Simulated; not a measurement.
**TiOs: pressure against volume**

TiOs, Pm-3m, a = 3.095 Å. The structure is a COD entry; whether it is the stable form wasn't checked. The program: PBE, PAW, 420 eV, Γ-centred 14×14×14 mesh on 2 atoms, Gaussian smearing 0.10 eV; no spin polarisation. Symmetry fixes shape and atoms, so the cell is only scaled; pressure is positive in compression.

| V (Å³/atom) | P (GPa) |
| --- | --- |
| 13.042 | 41.26 |
| 13.486 | 28.41 |
| 13.931 | 17.40 |
| 14.375 | ? |
| 14.820 | -0.01 |
| 15.265 | -6.85 |
| 15.709 | -12.67 |
| 16.302 | -19.09 |

**Question.** Take V0 = 14.820 Å³/atom, count pressures from its P0 = -0.01 GPa, fit the third-order Birch–Murnaghan form to the other rows, and predict the missing pressure.

**Answer.** With the Eulerian strain f = ½[(V0/V)^(2/3) − 1] and y = (P − P0)/[3f(1 + 2f)^(5/2)], the form is the line y = B0 + 1.5 B0 (B0′ − 4) f. Rows (f, y): 0.04447, 250.0; 0.03245, 249.5; 0.02105, 248.7; -0.00977, 245.2; -0.01905, 244.1; -0.03078, 242.2. Means f = 0.006395, y = 246.62; Σ(Δf)² = 0.004634, ΣΔfΔy = 0.4856; the slope is their ratio. y = 245.9 + 104.8 f GPa, so B0 = 245.9 GPa and B0′ = 4 + 2 × (104.8)/(3 × 245.9) = 4.28. At V = 14.375, f = 0.01027, y = 246.98 and P = 8.00 GPa. The run gave 8.01 GPa, so the fit is 0.01 GPa too low, within the rms miss on the fitted rows (0.05 GPa).

Spin–orbit coupling is left out, which can shift energies with elements as heavy as these.

Wall times with 2 atoms in the input, where recorded: PBE single point (7 runs), 2.8 to 4.4 s each on one thread; PBE cell relaxation, 5.6 s on 4 threads. They ran on Arm Neoverse V1. The times give a sense of scale, and aren't a controlled comparison. The hosts were shared with other jobs. The program was a development build.
